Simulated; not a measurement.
**What is wrong with this input? (CdHgTe₂)**

Intended: CdHgTe₂, PBE, plane waves and PAW. The input:

```yaml
crystal:
  lattice:
    - [2.3236307016, 1.341548811, 7.5833531998]
    - [-2.3236307016, 1.341548811, 7.5833531998]
    - [0.0, -2.6830976221, 7.5833531998]
  atoms:
    - { symbol: Cd, position: [0.9990478783, 0.9768320873, 1.0297420334] }
    - { symbol: Hg, position: [0.477321119, 0.4954988091, 0.5361340764] }
    - { symbol: Te, position: [0.1692072891, 0.1360225904, 0.0738878735] }
    - { symbol: Te, position: [0.6209195985, 0.6241634206, 0.6356927] }
basis:
  ecutwfc: 420
kpoints:
  mp_grid: { grid: [6, 6, 6] }
hamiltonian:
  xc: pbe
scf:
  occupations: { method: gaussian, width: 0.1 }
output:
  forces: true
  stress: true
  eigenvalues: true
relax:
  adjacent_minimum: "off"
  f_tol: 0.005
  max_steps: 3
  cell: { stress_tol: 0.05 }
```

Command:

```bash
dft run input.yaml --threads 1 --pin off --max-ram 2560MiB --backend cpu --events-out ev --progress --plain --runs-dir out
```

From the log (HF is the Harris–Foulkes energy, dr2 the density residual in eV):

```text
SCF iter   1: HF=-36028.728323 eV  Δρ=1.19e-3  dr2=4.88e-3
SCF iter   2: HF=-36028.729006 eV  Δρ=8.90e-4  dr2=3.25e-3
SCF iter   3: HF=-36028.728518 eV  Δρ=3.08e-4  dr2=2.62e-4
SCF iter   4: HF=-36028.728561 eV  Δρ=1.98e-4  dr2=9.04e-5
   ...
SCF 1 converged in 8 iterations: F = -36028.728605 eV  dr2 = 1.36e-8
relax step   1: F+E_penalty+E_count = -36028.72860509 eV  Δ(F+E_penalty+E_count) = +0.000e0 eV  max|allowed force component| = 2.138e0 eV/Å  Δτ_max = 0.0000 Å  P = +2.368 GPa  Ω = 141.836 Å³  (8 SCF iters, dr2 threshold 1.00e-7 eV, accepted)
Crystal: 4 atoms, lattice volume = 144.815 Å³
Basis set: ecut = 420 eV, 2841 PW (Γ), FFT grids on a1−a3, a2−a3, a3, exchange–correlation on 64×64×108 points (8 copies of the dense FFT grid, shifted against one another)
Initial density: handed on by an earlier stage of this run
SCF 2 converged in 7 iterations: F = -36029.059795 eV  dr2 = 1.02e-7
relax step   2: F+E_penalty+E_count = -36029.05979518 eV  Δ(F+E_penalty+E_count) = -3.312e-1 eV  max|allowed force component| = 1.435e-1 eV/Å  Δτ_max = 0.1946 Å  P = +0.336 GPa  Ω = 144.815 Å³  energy of the carried Pulay correction = -6.081e-4 eV  (7 SCF iters, dr2 threshold 4.00e-7 eV, accepted)
Crystal: 4 atoms, lattice volume = 146.238 Å³
Basis set: ecut = 420 eV, 2877 PW (Γ), FFT grids on a1−a3, a2−a3, a3, exchange–correlation on 64×64×108 points (8 copies of the dense FFT grid, shifted against one another)
SCF iter   8: HF=-36029.066179 eV  Δρ=7.99e-7  dr2=9.92e-10
SCF iter   9: HF=-36029.066179 eV  Δρ=2.07e-7  dr2=1.05e-10
SCF iter  10: F=-36029.066179 eV  HF=-36029.066179 eV  Δρ=7.70e-8  dr2=1.52e-11
SCF 3 converged in 10 iterations: F = -36029.066179 eV  dr2 = 1.52e-11
relax step   3: F+E_penalty+E_count = -36029.06617853 eV  Δ(F+E_penalty+E_count) = -6.383e-3 eV  max|allowed force component| = 7.070e-2 eV/Å  Δτ_max = 0.0388 Å  P = -0.011 GPa  Ω = 146.238 Å³  energy of the carried Pulay correction = -8.943e-4 eV  (10 SCF iters, accepted)
Step failed. What follows is not a result of the run: it is the report of the last solve that finished, which converged after 10 SCF iterations.
Free energy (F): -36029.066179 eV
E sigma→0 (E₀):  -36029.065703 eV
Entropy (-TS):   -0.000950 eV (-0.238 meV/atom)
Fermi energy:    7.062616 eV
--- Forces (eV/Å), atoms counted from 1 ---
  atom   1  Cd     0.01617332     0.01143857     0.00424997
  atom   2  Hg     0.06725229    -0.01080494     0.00036120
  atom   3  Te    -0.06443522    -0.00038078    -0.07069662
  atom   4  Te    -0.01899021    -0.00025228     0.06608483
--- Stress (GPa, compression-positive) ---
        0.033030      -0.094943       0.076601
       -0.094943      -0.099117      -0.070832
        0.076601      -0.070832      -0.063008
  P = ⅓ Tr σ = -0.0430 GPa (-0.430 kbar)
```

Problem. Why did this happen?

Solution. The fault is a relaxation cut at too few steps. Forces or stress still stood over their tolerances at the last step allowed. The cure is more steps.

Fix:

```diff
 relax:
-  max_steps: 3
+  max_steps: 100
```

The mended run converges, with no gap, a largest force of 0.002 eV/Å.

Time of the mended run: 4.5 min on 1 thread of Intel(R) Xeon(R) Platinum 8488C (Sapphire Rapids), with other jobs on the host, peak memory 0.82 GiB.